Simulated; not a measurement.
# Relaxing ZnNi

Computed with DFT PBE, scalar-relativistic, plane waves, PAW. Run with 420 eV cutoff, 14×14×14 k-mesh, Gaussian smearing of 0.10 eV, no spin polarisation.

What was changed: relaxed at 20 GPa.

Other phases may be more stable at this pressure.

Input:

```yaml
crystal:
  lattice:
    - [2.7885238277, 0.0, 0.0]
    - [0.0, 2.7885238277, 0.0]
    - [0.0, 0.0, 2.7885238277]
  atoms:
    - { symbol: Zn, position: [0.5, 0.5, 0.5] }
    - { symbol: Ni, position: [0.0, 0.0, 0.0] }
basis:
  ecutwfc: 420
kpoints:
  mp_grid: { grid: [14, 14, 14] }
hamiltonian:
  xc: pbe
scf:
  occupations: { method: gaussian, width: 0.1 }
output:
  forces: true
  stress: true
  eigenvalues: true
relax:
  adjacent_minimum: "off"
  f_tol: 0.008
  max_steps: 50
  cell: { stress_tol: 0.08, p_target: 20.0 }
```

F is the free energy. Steps run on the plane waves of an earlier cell, but the last one, and at times one on the way, on a freshly chosen basis, so a repeated geometry can differ a little in energy. The relaxation lowers the enthalpy F + PV at the target pressure, so F itself can rise.

Steps:

| step | F − F(1) (eV) | largest force component (eV/Å) | V (Å³/atom) | P (GPa) |
| --- | --- | --- | --- | --- |
| 1 | 0.0000 | 0.000 | 10.842 | 20.73 |
| 2 | -0.0051 | 0.000 | 10.862 | 20.29 |
| 3 | -0.0083 | 0.000 | 10.875 | 20.00 |
| 4 | -0.0084 | 0.000 | 10.875 | 20.00 |

Relaxed structure:

```cif
data_structure
_symmetry_space_group_name_H-M 'P 1'
_symmetry_Int_Tables_number 1
_cell_length_a 2.7914
_cell_length_b 2.7914
_cell_length_c 2.7914
_cell_angle_alpha 90.000
_cell_angle_beta 90.000
_cell_angle_gamma 90.000
_cell_volume 21.75
loop_
_atom_site_label
_atom_site_type_symbol
_atom_site_fract_x
_atom_site_fract_y
_atom_site_fract_z
_atom_site_occupancy
Zn1 Zn 0.50000 0.50000 0.50000 1
Ni1 Ni 0.00000 0.00000 0.00000 1
```

It takes space group Pm-3m (No. 221, cubic). Conventional cell: a = 2.791 Å, b = 2.791 Å, c = 2.791 Å, α = 90.00°, β = 90.00°, γ = 90.00°. Zn (site symmetry m-3m) has 8 Ni at 2.42 Å as nearest neighbours. Around Ni (site symmetry m-3m) lie 8 Zn at 2.42 Å.

The run converged. The run took about 12 core-seconds.